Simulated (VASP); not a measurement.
Write the native input for VASP 6.6.1 that does the following.

```yaml
Task: single point
Functional: B3LYP5
Potentials_or_basis: VASP PAW PBE potentials, release 64 (Ga_d, P)
Cutoff: 520 eV
k_mesh: 4 × 4 × 2
Occupations: fermi-dirac, width 0.05 eV
Spin: no spin polarisation
Dipole_correction: no
Exchange_at_q_=_0: truncated
Grid_for_exact_exchange_PRECFOCK: Normal
Further_INCAR_settings: ALGO = Normal; EDIFF = 1e-06; NBANDS = 26
```

Crystal: GaP.

```xyz
4
Lattice="3.9103 0.0000 0.0000 -1.9551 3.3864 0.0000 0.0000 0.0000 6.4126" Properties=species:S:1:pos:R:3 pbc="T T T"
Ga    0.0000    2.2576   -0.0013
Ga    1.9551    1.1288    3.2050
P     0.0000    2.2576    2.3996
P     1.9551    1.1288    5.6059
```

Measurements of this composition are mostly on another form, of space group No. 216.

These files were run (other wordings do the same):

POSCAR

```
GaP
1.0
    3.9102627806      0.0000000000      0.0000000000
   -1.9551313903      3.3863869035      0.0000000000
    0.0000000000      0.0000000000      6.4126422438
Ga P
2 2
Direct
    0.3333333333      0.6666666667     -0.0001990447
    0.6666666667      0.3333333333      0.4998009553
    0.3333333333      0.6666666667      0.3741990447
    0.6666666667      0.3333333333      0.8741990447
```

INCAR.step1

```
SYSTEM = GaP
PREC = Accurate ; ENCUT = 520
EDIFF = 1E-5 ; ISMEAR = -1
SIGMA = 0.05 ; LREAL = .FALSE.
LASPH = .TRUE. ; NELM = 60
ALGO = Normal ; ISIF = 2
LWAVE = .TRUE. ; LCHARG = .FALSE.
GGA = PE ; NBANDS = 26
```

INCAR.step2

```
SYSTEM = GaP
PREC = Accurate ; ENCUT = 520
EDIFF = 1E-6 ; ISMEAR = -1
SIGMA = 0.05 ; LREAL = .FALSE.
LASPH = .TRUE. ; NELM = 60
ALGO = Normal ; ISIF = 2
LWAVE = .FALSE. ; LCHARG = .FALSE.
GGA = B5 ; LHFCALC = .TRUE.
AEXX = 0.2 ; AGGAX = 0.72
AGGAC = 0.81 ; ALDAC = 0.19
PRECFOCK = Normal ; HFRCUT = -1
ISTART = 1 ; NBANDS = 26
```

KPOINTS

```
Automatic mesh
0
G
  4 4 2
  0 0 0
```

Potentials or basis: VASP PAW PBE potentials, release 64 (Ga_d, P).

Command:

```sh
$ cat potpaw_PBE.64/Ga_d/POTCAR potpaw_PBE.64/P/POTCAR > POTCAR
$ cp INCAR.step1 INCAR
$ mpirun -np 1 vasp_std > vasp.out
$ cp INCAR.step2 INCAR
$ mpirun -np 1 vasp_std > vasp.out
```

Results of the run:

```json
{
  "Pressure": "-0.1 GPa",
  "Largest force": "0.008 eV/Å",
  "Band gap on the k mesh": "2.41 eV, direct"
}
```

Caveat: the k mesh is coarse (spacing up to 0.49 Å⁻¹), so the values aren't converged, least of all with exact exchange; the PAW data sets were made with another functional, which shifts forces and pressure a little.

Wall time 29 min on 1 thread of Intel(R) Xeon(R) Platinum 8488C (Sapphire Rapids), on a shared host, peak memory 0.21 GiB.
